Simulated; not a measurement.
**Ti2Pd: pressure against volume**

An exercise on one series of results from a longer session: the logs are not shown, and one member is left open.

Method: DFT PBEsol, scalar-relativistic.

## The structure to begin with

Symmetry: I4/mmm, No. 139, tetragonal system. Conventional cell: a = 3.090 Å, b = 3.090 Å, c = 10.054 Å, α = 90.00°, β = 90.00°, γ = 90.00°. Ti (site symmetry 4mm) is surrounded by 4 Pd at 2.71 Å and 9 Ti at 2.84 to 3.22 Å. Around Pd (site symmetry 4/mmm) lie 8 Ti at 2.71 Å and 4 Pd at 3.09 Å.

Coordinates:

```
CELL_PARAMETERS angstrom
-1.54500 1.54500 5.02700
1.54500 -1.54500 5.02700
1.54500 1.54500 -5.02700
ATOMIC_POSITIONS crystal
Ti 0.34000 0.34000 0.00000
Ti 0.66000 0.66000 0.00000
Pd 0.00000 0.00000 0.00000
```

Atoms are numbered in the order of the input: Ti1, Ti2, Pd3.

Set-up of the first run:

input.yaml

```yaml
crystal:
  lattice:
    - [-1.513460538, 1.513460538, 4.9243793685]
    - [1.513460538, -1.513460538, 4.9243793685]
    - [1.513460538, 1.513460538, -4.9243793685]
  atoms:
    - { symbol: Ti, position: [0.34, 0.34, 0.0] }
    - { symbol: Ti, position: [0.66, 0.66, 0.0] }
    - { symbol: Pd, position: [0.0, 0.0, 0.0] }
kpoints:
  mp_grid: { grid: [16, 16, 16] }
  band_path:
    path:
      - [0.0, 0.0, 0.0]
      - [0.0, 0.0, 0.5]
      - [0.25, 0.25, 0.25]
      - [0.0, 0.5, 0.0]
      - [0.0, 0.0, 0.0]
      - [0.5, 0.5, -0.5]
      - [0.2736145245, 0.7263854755, -0.2736145245]
      - [-0.2736145245, 0.2736145245, 0.2736145245]
      - [0.0, 0.0, 0.0]
    npoints: 5
scf:
  occupations: { method: fermi_dirac, width: 0.05 }
hamiltonian:
  xc: pbesol
  pseudopotentials: { kind: all_electron, lapw: { basis_error: 0.0005 } }
output:
  forces: true
  stress: true
  eigenvalues: true
```

Run with:

```sh
dft run input.yaml --threads 1 --pin off --max-ram 4096MiB --backend cpu --events-out ev --progress --plain --runs-dir out
```

Among the steps run: Volume × 0.94, LAPW; Volume × 0.94, PAW; Volume × 0.94, crystal datasets; Volume × 0.98, LAPW; Volume × 0.98, PAW; Volume × 0.98, crystal datasets; Volume × 1.01, LAPW; Volume × 1.01, PAW; Volume × 1.01, crystal datasets; Volume × 1.04, LAPW; Volume × 1.04, PAW; Volume × 1.04, crystal datasets.

One table of the session follows, with a row left open; its other results are not shown here.

It belongs to the step «Fits». 

| method | volume (Å³/atom) | largest force (eV/Å) |
| --- | --- | --- |
| LAPW | 15.039 | 0.835 |
| LAPW | 15.679 | 0.681 |
| LAPW | 16.159 | 0.585 |
| LAPW | 16.639 | 0.502 |
| PAW | 15.039 | 0.836 |
| PAW | 15.679 | 0.682 |
| PAW | 16.159 | ? |
| PAW | 16.639 | 0.503 |
| crystal datasets | 15.039 | 0.835 |
| crystal datasets | 15.679 | 0.681 |
| crystal datasets | 16.159 | 0.585 |
| crystal datasets | 16.639 | 0.502 |

Estimate the missing values for PAW, 16.159.

The run gave: largest force (eV/Å): 0.586. In the column «largest force (eV/Å)» it lies between crystal datasets, 16.159 (0.585) and LAPW, 15.679 (0.681).

To keep in mind: Warnings in the runs' records: gradients without spin orbit, crystal datasets made.

Timing: 12 timed runs behind this (inputs of 3 atoms) needed 16 s to 3.3 min of wall time each (median 49 s), on one thread of Arm Neoverse V2. The hosts were shared with other jobs. The program was a development build.
